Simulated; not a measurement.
Hf: the change of pressure with volume scale

Periodic Kohn-Sham DFT of a crystal at fixed atoms, scaled to volume_scale times the given cell; pressure positive in compression, energy less spherical unpolarised free atoms, largest_vzz the field gradient of largest size among the nuclei. The results are calculated, by an electronic-structure code.

The cell before it is scaled or strained (space group Fm-3m, No. 225):
```
Hf
1.0
      0.0000     2.2200     2.2200
      2.2200     0.0000     2.2200
      2.2200     2.2200     0.0000
Hf
1
Direct
  0.00000 0.00000 0.00000
```

Settings of every row: method all-electron PAW; functional PBE; relativity scalar; k mesh 13x13x13; filling fermi-dirac; smearing width 0.03 eV; nucleus gaussian.

Atom start moment: 0 on all atoms.

Limits: no spin-orbit coupling on heavy atoms.

| row | volume scale | V (Å³/atom) | pressure (GPa) |
| --- | --- | --- | --- |
| 1 | 0.94 | 20.569 | ? |
| 2 | 0.96 | 21.007 | 8.329 |
| 3 | 0.98 | 21.444 | 5.697 |
| 4 | 0.99 | 21.663 | 4.463 |
| 5 | 1 | 21.882 | 3.28 |
| 6 | 1.01 | 22.101 | 2.146 |
| 7 | 1.02 | 22.32 | 1.061 |
| 8 | 1.04 | 22.757 | -0.968 |
| 9 | 1.06 | 23.195 | -2.814 |

Question: what pressure should row 1 give?

Worked fit of pressure. Take u = (V_r/V)^(2/3) − 1 with V_r = 21.992 Å³ an atom, which is twice the finite (Eulerian) strain; such expansions in the strain, on which the Birch-Murnaghan equation of state is built, carry the rest volume and the bulk modulus. The shown rows have u = 0.03102, 0.01696, 0.0101, 0.00335, -0.00329, -0.00982, -0.02254, -0.03488. Least squares give pressure = 2.7028 + 170.528 × u + 351.49 × u² GPa; a straight line predicts inner rows, each left out in turn, worse (root mean square 0.11 against 0.0036 GPa). The rows lie off it by -0.002, 0.001, 0.002, 0.002, 0.000, -0.001, -0.006, 0.004 (root mean square 0.0029 GPa). The pressure vanishes at u = -0.0164, or V = 22.54 Å³ an atom, and there the bulk modulus at fixed shape and fractions is B = −V dP/dV = (2/3)(1 + u) dP/du = 104 GPa. The withheld row has u = 0.04561, so the fit gives 2.7028 + 170.528 × (0.04561) + 351.49 × (0.04561)² = 11.212 GPa.

The calculation gave 11.199 GPa. The fit lies 0.013 GPa (0.093 % of the column's range) above it; its largest miss of a shown row is 0.006 GPa. This row lies beyond the range of the fit.

Timing: 9 timed runs behind this took 8.4 to 12 s of wall time each (median 9.1 s), on one thread of Arm Neoverse V1. Launch command: `dft run input.yaml --threads 1 --pin off --max-ram 3072MiB --backend cpu --events-out ev --progress --plain --runs-dir out`. The hosts were shared, so the times are rough. The program was a development build.
